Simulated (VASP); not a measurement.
# Cu2O (Cuprite) (Pn-3m) in VASP: further runs

Aim: see how the results for Cu2O (Cuprite) move with the level of theory and the settings. Levels: optB88-vdW, optPBE-vdW. Tasks: relaxation of cell and atoms.

Everything below comes from runs of VASP 6.6.1. Logs are shortened: lines on timing, memory, paths and dates and some standing lists are left out, and cuts for length are marked.

## Step 1: The crystal as given

Symmetry: Pn-3m, No. 224, cubic system. Conventional cell: a = 4.260 Å, b = 4.260 Å, c = 4.260 Å, α = 90.00°, β = 90.00°, γ = 90.00°. Cu (site symmetry -3m) has 2 O at 1.84 Å as nearest neighbours. O (site symmetry -43m) is surrounded by 4 Cu at 1.84 Å.

## Step 2: Relaxation of cell and atoms, optB88-vdW

INCAR reads:

```
SYSTEM = Cu2O
  AGGAC = 0.0
  ALGO = Normal
  EDIFF = 1E-6
  EDIFFG = -0.005
  ENCUT = 600
  GGA = BO
  IBRION = 2
  ISIF = 3
  ISMEAR = -1
  LASPH = .TRUE.
  LCHARG = .FALSE.
  LREAL = .FALSE.
  LUSE_VDW = .TRUE.
  LWAVE = .FALSE.
  NELM = 80
  NSW = 60
  PARAM1 = 0.1833333333
  PARAM2 = 0.22
  PREC = Accurate
  SIGMA = 0.05
```

KPOINTS reads:

```
k-points
0
G
  6 6 6
  0 0 0
```

POSCAR reads:

```
Cu2O
1.0
    4.2600000000      0.0000000000      0.0000000000
    0.0000000000      4.2600000000      0.0000000000
    0.0000000000      0.0000000000      4.2600000000
Cu O
4 2
Direct
    0.7500000000      0.2500000000      0.7500000000
    0.7500000000      0.7500000000      0.2500000000
    0.2500000000      0.7500000000      0.7500000000
    0.2500000000      0.2500000000      0.2500000000
    0.5000000000      0.5000000000      0.5000000000
    0.0000000000      0.0000000000      0.0000000000
```

Potentials or basis: VASP PAW PBE potentials, release 64 (Cu, O).

The run is started by

```console
cat potpaw_PBE.64/Cu/POTCAR potpaw_PBE.64/O/POTCAR > POTCAR
mpirun -np 1 vasp_std > vasp.out
```

OUTCAR:

```text
SYSTEM = Cu2O
   EDIFF = 1E-6
   EDIFFG = -0.005
   ENCUT = 600
   GGA = BO
   IBRION = 2
   ISIF = 3
   ISMEAR = -1
   LASPH = .TRUE.
   LREAL = .FALSE.
   NELM = 80
   NSW = 60
   PREC = Accurate

 ion  position               nearest neighbor table
   1  0.750  0.250  0.750-   5 1.84   6 1.84
   2  0.750  0.750  0.250-   5 1.84   6 1.84
   3  0.250  0.750  0.750-   5 1.84   6 1.84
   4  0.250  0.250  0.250-   5 1.84   6 1.84
   5  0.500  0.500  0.500-   1 1.84   2 1.84   3 1.84   4 1.84
   6  0.000  0.000  0.000-   1 1.84   2 1.84   3 1.84   4 1.84

  LATTYP: Found a simple cubic cell.
 ALAT       =     4.2600000000

  Lattice vectors:

 A1 = (   4.2600000000,   0.0000000000,   0.0000000000)
 A2 = (   0.0000000000,   4.2600000000,   0.0000000000)
 A3 = (   0.0000000000,   0.0000000000,   4.2600000000)

Analysis of symmetry for initial positions (statically):
=====================================================================
 Subroutine PRICEL returns:
 Original cell was already a primitive cell.

 Routine SETGRP: Setting up the symmetry group for a
 simple cubic supercell.

 Subroutine GETGRP returns: Found 48 space group operations
 (whereof 24 operations were pure point group operations)
 out of a pool of 48 trial point group operations.

The static configuration has the point symmetry T_d .
 The point group associated with its full space group is O_h .

Analysis of symmetry for dynamics (positions and initial velocities):
=====================================================================
 Subroutine PRICEL returns:
 Original cell was already a primitive cell.

 Routine SETGRP: Setting up the symmetry group for a
 simple cubic supercell.

 Subroutine GETGRP returns: Found 48 space group operations
 (whereof 24 operations were pure point group operations)
 out of a pool of 48 trial point group operations.

The dynamic configuration has the point symmetry T_d .
 The point group associated with its full space group is O_h .

 Subroutine INISYM returns: Found 48 space group operations
 (whereof 24 operations are pure point group operations),
 and found     1 'primitive' translations

----------------------------------------------------------------------------------------

                                     Primitive cell

  volume of cell :      77.3088

  direct lattice vectors                    reciprocal lattice vectors
     4.260000000  0.000000000  0.000000000     0.234741784  0.000000000  0.000000000
     0.000000000  4.260000000  0.000000000     0.000000000  0.234741784  0.000000000
     0.000000000  0.000000000  4.260000000     0.000000000  0.000000000  0.234741784

  length of vectors
     4.260000000  4.260000000  4.260000000     0.234741784  0.234741784  0.234741784

  position of ions in fractional coordinates (direct lattice)
     0.750000000  0.250000000  0.750000000
     0.750000000  0.750000000  0.250000000
     0.250000000  0.750000000  0.750000000
     0.250000000  0.250000000  0.250000000
     0.500000000  0.500000000  0.500000000
     0.000000000  0.000000000  0.000000000

  ion indices of the primitive-cell ions
   primitive index   ion index
                 1           1
                 2           2
                 3           3
                 4           4
                 5           5
                 6           6

----------------------------------------------------------------------------------------

 KPOINTS: k-points

Automatic generation of k-mesh.
 Grid dimensions read from file:
 generate k-points for:    6    6    6

 Generating k-lattice:

  Cartesian coordinates                     Fractional coordinates (reciprocal lattice)
     0.039123631  0.000000000  0.000000000     0.166666667  0.000000000  0.000000000
     0.000000000  0.039123631  0.000000000     0.000000000  0.166666667  0.000000000
     0.000000000  0.000000000  0.039123631     0.000000000  0.000000000  0.166666667

  Length of vectors
     0.039123631  0.039123631  0.039123631

  Shift w.r.t. Gamma in fractional coordinates (k-lattice)
     0.000000000  0.000000000  0.000000000

 Subroutine IBZKPT returns following result:
 ===========================================

 Found     20 irreducible k-points:

 Following reciprocal coordinates:
            Coordinates               Weight
  0.000000  0.000000  0.000000      1.000000
  0.166667  0.000000  0.000000      6.000000
  0.333333  0.000000  0.000000      6.000000
  0.500000  0.000000  0.000000      3.000000
  0.166667  0.166667  0.000000     12.000000
  0.333333  0.166667  0.000000     24.000000
[... 12 lines left out ...]
  0.500000  0.500000  0.333333      6.000000
  0.500000  0.500000  0.500000      1.000000
   k-points           NKPTS =     20   k-points in BZ     NKDIM =     20   number of bands    NBANDS=     33
   number of dos      NEDOS =    301   number of ions     NIONS =      6
   total plane-waves  NPLWV =  46656
   dimension x,y,z NGX =    36 NGY =   36 NGZ =   36
   dimension x,y,z NGXF=    72 NGYF=   72 NGZF=   72
   ions per type =               4   2
   NGX,Y,Z   is equivalent  to a cutoff of  14.05, 14.05, 14.05 a.u.
   NGXF,Y,Z  is equivalent  to a cutoff of  28.10, 28.10, 28.10 a.u.
 SYSTEM =  Cu2O
   PREC   = accura    normal or accurate (medium, high low for compatibility)
   ISTART =      0    job   : 0-new  1-cont  2-samecut
   ICHARG =      2    charge: 1-file 2-atom 10-const
   ISPIN  =      1    spin polarized calculation?
   LNONCOLLINEAR =      F non collinear calculations
   LSORBIT =      F    spin-orbit coupling
   LASPH  =      T    aspherical Exc in radial PAW
   ENCUT  =  600.0 eV  44.10 Ry    6.64 a.u.   8.51  8.51  8.51*2*pi/ulx,y,z
   NELM   =     80;   NELMIN=  2; NELMDL= -5     # of ELM steps
   EDIFF  = 0.1E-05   stopping-criterion for ELM
   LREAL  =      F    real-space projection
   EDIFFG = -.5E-02   stopping-criterion for IOM
   NSW    =     60    number of steps for IOM
   IBRION =      2    ionic relax: 0-MD 1-quasi-New 2-CG
   NFREE  =      1    steps in history (QN), initial steepest desc. (CG)
   ISIF   =      3    stress and relaxation
   ISYM   =      2    0-nonsym 1-usesym 2-fastsym
   POTIM  = 0.5000    time-step for ionic-motion
   TEBEG  =    0.0;   TEEND  =   0.0 temperature during run
   PSTRESS=    0.0 pullay stress
   NELECT =      56.0000    total number of electrons
   NUPDOWN=      -1.0000    fix difference up-down
   EMIN   =  10.00;   EMAX   =-10.00  energy-range for DOS
   EFERMI =   0.00;   METHOD = LEGACY
   ISMEAR =    -1;   SIGMA  =   0.05  broadening in eV -4-tet -1-fermi 0-gaus
   EFERMI_NEDOS =   21; number of points for ismear=-14 and -15
   IALGO  =     38    algorithm
   IMIX   =      4    mixing-type and parameters
     AMIX     =   0.40;   BMIX     =  1.00
     AMIX_MAG =   1.60;   BMIX_MAG =  1.00
  volume/ion in A,a.u.               =      12.88        86.95
  Fermi-wavevector in a.u.,A,eV,Ry     =   1.470261  2.778391 29.411289  2.161669
  Thomas-Fermi vector in A             =   2.585540
   LORBIT       =      0    0 simple, 1 ext, 2 COOP (PROOUT), +10 PAW based schemes
   GGA     = BO    functional components
   LHFCALC =     F    Hartree Fock is set to
   AEXX    =    0.0000 exact exchange contribution
   IVDW_NL    =     1    kernel type
   BPARAM     = 6.3000
   IVDW    =     0    specifies the selected vdW correction
   LEPSILON=     F    determine dielectric tensor
   LRPA    =     F    only Hartree local field effects (RPA)
 conjugate gradient relaxation of ions
 non-spin polarized calculation
  energy-cutoff  :      600.00
  volume of cell :       77.31
 maximum number of plane-waves:      2601
 NGX is ok and might be reduce to    36
   NGX = 17   NGY = 17   NGZ = 17

--------------------------------------- Ionic step        1  -------------------------------------------

 number of electron      55.9999977 magnetization

 Free energy of the ion-electron system (eV)
  ---------------------------------------------------
  ext. energy  EPLUGINS =         0.00000000
  ---------------------------------------------------
  free energy    TOTEN  =       -12.50790808 eV

  energy without entropy =      -12.50787183  energy(sigma->0) =      -12.50788995

 E-fermi :   4.8729     XC(G=0): -11.1302

 val. band max:        4.5077774499   @ k =   0.0000   0.0000   0.0000
 cond. band min:       5.1409208203   @ k =   0.0000   0.0000   0.0000
 fundamental gap:      0.6331433704
 Fermi energy:         4.8728543333

 k-point     1 :       0.0000    0.0000    0.0000
  band No.  band energies     occupation
      1     -15.4731      2.00000
      2     -14.7338      2.00000
      3      -2.6400      2.00000
      4      -2.6400      2.00000
      5      -2.6400      2.00000
      6      -0.2783      2.00000
[... 25 lines left out ...]
     32      12.4839      0.00000
     33      12.4839      0.00000

 k-point     2 :       0.1667    0.0000    0.0000
  band No.  band energies     occupation
      1     -15.4230      2.00000
      2     -14.7823      2.00000
      3      -2.5698      2.00000
      4      -2.5382      2.00000
      5      -2.5382      2.00000
      6      -0.8024      2.00000
[... 728 lines left out ...]
 VOLUME and BASIS-vectors are now :
 -----------------------------------------------------------------------------
  energy-cutoff  :      600.00
  volume of cell :       79.95
      direct lattice vectors                 reciprocal lattice vectors
     4.307894219  0.000000000 -0.000000000     0.232131977 -0.000000000  0.000000000
     0.000000000  4.307894219  0.000000000    -0.000000000  0.232131977 -0.000000000
    -0.000000000  0.000000000  4.307894219     0.000000000 -0.000000000  0.232131977

 POSITION                                       TOTAL-FORCE (eV/Angst)
 -----------------------------------------------------------------------------------
      3.23092      1.07697      3.23092        -0.000000     -0.000000      0.000000
      3.23092      3.23092      1.07697         0.000000     -0.000000      0.000000
      1.07697      3.23092      3.23092         0.000000      0.000000     -0.000000
      1.07697      1.07697      1.07697        -0.000000      0.000000     -0.000000
      2.15395      2.15395      2.15395        -0.000000      0.000000      0.000000
      4.30789      4.30789      0.00000        -0.000000      0.000000     -0.000000
 -----------------------------------------------------------------------------------
    total drift:                                0.000000      0.000000      0.000000

  FREE ENERGIE OF THE ION-ELECTRON SYSTEM (eV)
  ---------------------------------------------------
  free  energy   TOTEN  =       -12.5236355970 eV

  energy  without entropy=      -12.5235639959  energy(sigma->0) =      -12.52359980

Total vdW correction in eV:     11.5034224

--------------------------------------- Ionic step        3  -------------------------------------------

 number of electron      55.9999967 magnetization

 Free energy of the ion-electron system (eV)
  ---------------------------------------------------
  ext. energy  EPLUGINS =         0.00000000
  ---------------------------------------------------
  free energy    TOTEN  =       -12.52576450 eV

  energy without entropy =      -12.52570388  energy(sigma->0) =      -12.52573419

 E-fermi :   4.5651     XC(G=0): -10.9975

 val. band max:        4.2271842586   @ k =   0.0000   0.0000   0.0000
 cond. band min:       4.8037314746   @ k =   0.0000   0.0000   0.0000
 fundamental gap:      0.5765472160
 Fermi energy:         4.5651004966

 k-point     1 :       0.0000    0.0000    0.0000
  band No.  band energies     occupation
      1     -15.5483      2.00000
      2     -14.8560      2.00000
      3      -2.7075      2.00000
      4      -2.7075      2.00000
      5      -2.7075      2.00000
      6      -0.4029      2.00000
[... 25 lines left out ...]
     32      12.0464      0.00000
     33      12.0464      0.00000

 k-point     2 :       0.1667    0.0000    0.0000
  band No.  band energies     occupation
      1     -15.5012      2.00000
      2     -14.9012      2.00000
      3      -2.6409      2.00000
      4      -2.6088      2.00000
      5      -2.6088      2.00000
      6      -0.9292      2.00000
[... 678 lines left out ...]
  FORCE on cell =-STRESS in cart. coord.  units (eV):
  Direction    XX          YY          ZZ          XY          YZ          ZX
  --------------------------------------------------------------------------------------
  -------------------------------------------------------------------------------------
  Total        0.0007336      0.0007336      0.0007336     -0.0000000     -0.0000000     -0.0000000
  in kB        0.0148275      0.0148275      0.0148275     -0.0000000     -0.0000000     -0.0000000
  external PRESSURE =       0.0148275 kB  Pullay stress =       0.0000000 kB

 VOLUME and BASIS-vectors are now :
 -----------------------------------------------------------------------------
  energy-cutoff  :      600.00
  volume of cell :       79.27
      direct lattice vectors                 reciprocal lattice vectors
     4.295767150  0.000000000 -0.000000000     0.232787292 -0.000000000  0.000000000
     0.000000000  4.295767150  0.000000000    -0.000000000  0.232787292 -0.000000000
    -0.000000000  0.000000000  4.295767150     0.000000000 -0.000000000  0.232787292

 POSITION                                       TOTAL-FORCE (eV/Angst)
 -----------------------------------------------------------------------------------
      3.22183      1.07394      3.22183        -0.000000      0.000000      0.000000
      3.22183      3.22183      1.07394        -0.000000     -0.000000      0.000000
      1.07394      3.22183      3.22183         0.000000      0.000000     -0.000000
      1.07394      1.07394      1.07394         0.000000     -0.000000     -0.000000
      2.14788      2.14788      2.14788        -0.000000     -0.000000      0.000000
     -0.00000      0.00000      0.00000        -0.000000     -0.000000      0.000000
 -----------------------------------------------------------------------------------
    total drift:                                0.000000      0.000000      0.000000

  FREE ENERGIE OF THE ION-ELECTRON SYSTEM (eV)
  ---------------------------------------------------
  free  energy   TOTEN  =       -12.5257644979 eV

  energy  without entropy=      -12.5257038763  energy(sigma->0) =      -12.52573419

Total vdW correction in eV:     11.4746835

 reached required accuracy - stopping structural energy minimisation
```

Wall time 5.4 min (1 thread of Intel Xeon Platinum 8375C at 2.90GHz (Ice Lake), shared host); peak memory 0.49 GiB.

Results:

```
Free energy                            : -12.5258 eV
Relaxed volume                         : 13.21 Å³/atom
Relaxed cell                           : a = 4.296 Å, b = 4.296 Å, c = 4.296 Å, α = 90.00°, β = 90.00°, γ = 90.00°
Space group after relaxing (to 0.05 Å) : Pn-3m (No. 224)
Energy gained by relaxing              : 3.0 meV/atom
Ionic steps                            : 3
Pressure after relaxing                : 0.0 GPa
Band gap on the k mesh                 : 0.58 eV, direct
```

Step by step:
```tsv
step	energy change (eV)	largest force (eV/Å)	pressure (GPa)	volume (Å³)
1	0.0000	0.0000	2.90	77.31
2	-0.0157	0.0000	-1.00	79.95
3	-0.0179	0.0000	0.00	79.27
```

Final structure:
```
Cu O
1.0
     4.29577    0.00000    0.00000
     0.00000    4.29577    0.00000
     0.00000    0.00000    4.29577
Cu O
4 2
Direct
  0.75000 0.25000 0.75000
  0.75000 0.75000 0.25000
  0.25000 0.75000 0.75000
  0.25000 0.25000 0.25000
  0.50000 0.50000 0.50000
  0.00000 0.00000 0.00000
```

Caveat: the PAW data sets were made with another functional, which shifts forces and pressure a little.

## Step 3: Relaxation of cell and atoms, optPBE-vdW

INCAR reads:

```
SYSTEM = Cu2O
PREC     = Accurate       ! precision mode
ENCUT    = 600            ! plane-wave cutoff, eV
EDIFF    = 1E-7           ! SCF threshold, eV
ISMEAR   = -1             ! smearing method
SIGMA    = 0.05           ! smearing width, eV
LREAL    = .FALSE.        ! projectors in reciprocal space
LASPH    = .TRUE.         ! aspherical terms in the spheres
NELM     = 80             ! most SCF steps
ALGO     = Normal         ! electronic algorithm
ISIF     = 3              ! what is computed and relaxed
LWAVE    = .FALSE.        ! write WAVECAR
LCHARG   = .FALSE.        ! write CHGCAR
GGA      = OR             ! functional
LUSE_VDW = .TRUE.       
AGGAC    = 0.0          
IBRION   = 2              ! ionic algorithm
NSW      = 60             ! ionic steps
EDIFFG   = -0.02          ! ionic threshold
```

KPOINTS reads:

```
regular mesh
0
G
  6 6 6
  0 0 0
```

POSCAR is that of step 2.

Potentials or basis: VASP PAW PBE potentials, release 64 (Cu, O).

The run is started by

```console
cat potpaw_PBE.64/Cu/POTCAR potpaw_PBE.64/O/POTCAR > POTCAR
mpirun -np 1 vasp_std > vasp.out
```

Wall time 6.2 min (1 thread of Intel Xeon Platinum 8375C at 2.90GHz (Ice Lake), shared host); peak memory 0.49 GiB.

Results (log left out):

- Free energy: -11.4232 eV
- Relaxed volume: 13.50 Å³/atom
- Relaxed cell: a = 4.327 Å, b = 4.327 Å, c = 4.327 Å, α = 90.00°, β = 90.00°, γ = 90.00°
- Space group after relaxing (to 0.05 Å): Pn-3m (No. 224)
- Energy gained by relaxing: 10.2 meV/atom
- Ionic steps: 3
- Pressure after relaxing: 0.0 GPa
- Band gap on the k mesh: 0.53 eV, direct

Step by step:
| step | energy change (eV) | largest force (eV/Å) | pressure (GPa) | volume (Å³) |
| --- | --- | --- | --- | --- |
| 1 | 0.0000 | 0.0000 | 5.53 | 77.31 |
| 2 | -0.0533 | 0.0000 | -1.70 | 82.39 |
| 3 | -0.0609 | 0.0000 | 0.00 | 81.00 |

Final structure:
```
Cu O
1.0
     4.32671    0.00000    0.00000
     0.00000    4.32671    0.00000
     0.00000    0.00000    4.32671
Cu O
4 2
Direct
  0.75000 0.25000 0.75000
  0.75000 0.75000 0.25000
  0.25000 0.75000 0.75000
  0.25000 0.25000 0.25000
  0.50000 0.50000 0.50000
  0.00000 0.00000 0.00000
```

Levels at points of the mesh, in eV from the valence-band top:
```csv
k point,band 26,band 27,band 28,band 29,band 30,band 31
"(0.00, 0.00, 0.00)",0.00,0.00,0.00,0.53,1.54,1.54
"(0.50, 0.00, 0.00)",-1.10,-0.36,-0.36,2.25,2.25,4.36
"(0.50, 0.50, 0.00)",-1.12,-0.60,-0.60,2.02,2.02,3.85
"(0.50, 0.50, 0.50)",-0.54,-0.54,-0.54,2.66,2.66,2.66
```

Caveat: the PAW data sets were made with another functional, which shifts forces and pressure a little. A k mesh can miss the band edges.
